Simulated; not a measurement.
# BaWO4: the cell at several levels of theory

An exercise on one series of results from a longer session: the logs are not shown, and one member is left open.

Code: an electronic-structure code. PAW datasets, plane waves, zero pressure. Calculated at 0 K for a non-magnetic cell.

**Starting point**

Space group I4_1/a (No. 88), tetragonal; conventional cell a = 5.667 Å, c = 12.739 Å, 17.04 Å³ an atom. Near Ba stand 8 O at 2.76–2.80 Å; near W stand 4 O at 1.79 Å; near O stand 1 W at 1.79 Å.

Structure file:

```cif
data_structure
_symmetry_space_group_name_H-M 'P 1'
_symmetry_Int_Tables_number 1
_cell_length_a 7.5249
_cell_length_b 7.5249
_cell_length_c 7.5249
_cell_angle_alpha 135.762
_cell_angle_beta 135.762
_cell_angle_gamma 64.349
_cell_volume 204.53
loop_
_atom_site_label
_atom_site_type_symbol
_atom_site_fract_x
_atom_site_fract_y
_atom_site_fract_z
_atom_site_occupancy
Ba1 Ba 0.25000 0.75000 0.50000 1
Ba2 Ba 0.50000 0.50000 0.00000 1
W1 W 0.75000 0.25000 0.50000 1
W2 W 0.00000 0.00000 0.00000 1
O1 O 0.15214 0.04689 0.35624 1
O2 O 0.69065 0.79590 0.64376 1
O3 O 0.05935 0.45410 0.85624 1
O4 O 0.54590 0.40214 0.60525 1
O5 O 0.20410 0.84786 0.89475 1
O6 O 0.95311 0.30935 0.10525 1
O7 O 0.79689 0.94065 0.39475 1
O8 O 0.59786 0.20311 0.14376 1
```

The first run:

The input, input.yaml:

```yaml
crystal:
  lattice:
    - [-2.833365905, 2.833365905, 6.36926687]
    - [2.833365905, -2.833365905, 6.36926687]
    - [2.833365905, 2.833365905, -6.36926687]
  atoms:
    - { symbol: Ba, position: [0.25, 0.75, 0.5] }
    - { symbol: Ba, position: [0.5, 0.5, 0.0] }
    - { symbol: W, position: [0.75, 0.25, 0.5] }
    - { symbol: W, position: [0.0, 0.0, 0.0] }
    - { symbol: O, position: [0.15214477, 0.04689186, 0.35623995] }
    - { symbol: O, position: [0.69065191, 0.79590482, 0.64376005] }
    - { symbol: O, position: [0.05934809, 0.45409518, 0.85623995] }
    - { symbol: O, position: [0.54590482, 0.40214477, 0.60525291] }
    - { symbol: O, position: [0.20409518, 0.84785523, 0.89474709] }
    - { symbol: O, position: [0.95310814, 0.30934809, 0.10525291] }
    - { symbol: O, position: [0.79689186, 0.94065191, 0.39474709] }
    - { symbol: O, position: [0.59785523, 0.20310814, 0.14376005] }
kpoints:
  mp_grid: { grid: [6, 6, 6] }
hamiltonian:
  xc: pbe
scf:
  occupations: { method: fermi_dirac, width: 0.02 }
relax:
  f_tol: 0.005
  cell: {}
output:
  write_density: true
  write_potential: true
  elf: true
  volumetric_format: npy
```

On the command line:

```sh
$ dft run input.yaml --threads 8 --pin off --max-ram 20275MiB --backend cpu --events-out ev --progress --plain --runs-dir out
```

Among the steps run: Relaxing with PBE; Relaxation with r2SCAN; PBEsol: cell and atoms; LDA: cell and atoms.

One of the session's tables, all rows but one given; the rest of the session is left out.

| level | a (Å) | c (Å) | volume (Å³/atom) |
| --- | --- | --- | --- |
| PBE | 5.689 | 12.866 | 17.350 |
| r2SCAN | 5.644 | 12.685 | 16.834 |
| PBEsol | ? | ? | ? |
| LDA | 5.546 | 12.277 | 15.731 |

Q: Estimate the row for PBEsol from the others.

As computed: a (Å): 5.605; c (Å): 12.557; volume (Å³/atom): 16.438. In the column «a (Å)» it lies between LDA (5.546) and r2SCAN (5.644).

The first relaxation changed the volume by +1.8 % from the start. LDA gives the smallest cell and PBE the largest; they differ by 10.3 % in volume, a mean of 3.3 % in length.

Wall time of the runs with 12 atoms in the input: LDA relaxation, 23 s; PBEsol relaxation, 30 s; PBE relaxation, 32 s; r2SCAN relaxation, 43 s. They ran on 8 threads of Arm Neoverse V2. Each time covers all that its run computed. The hosts were shared, so the times are rough. The program was a development build.
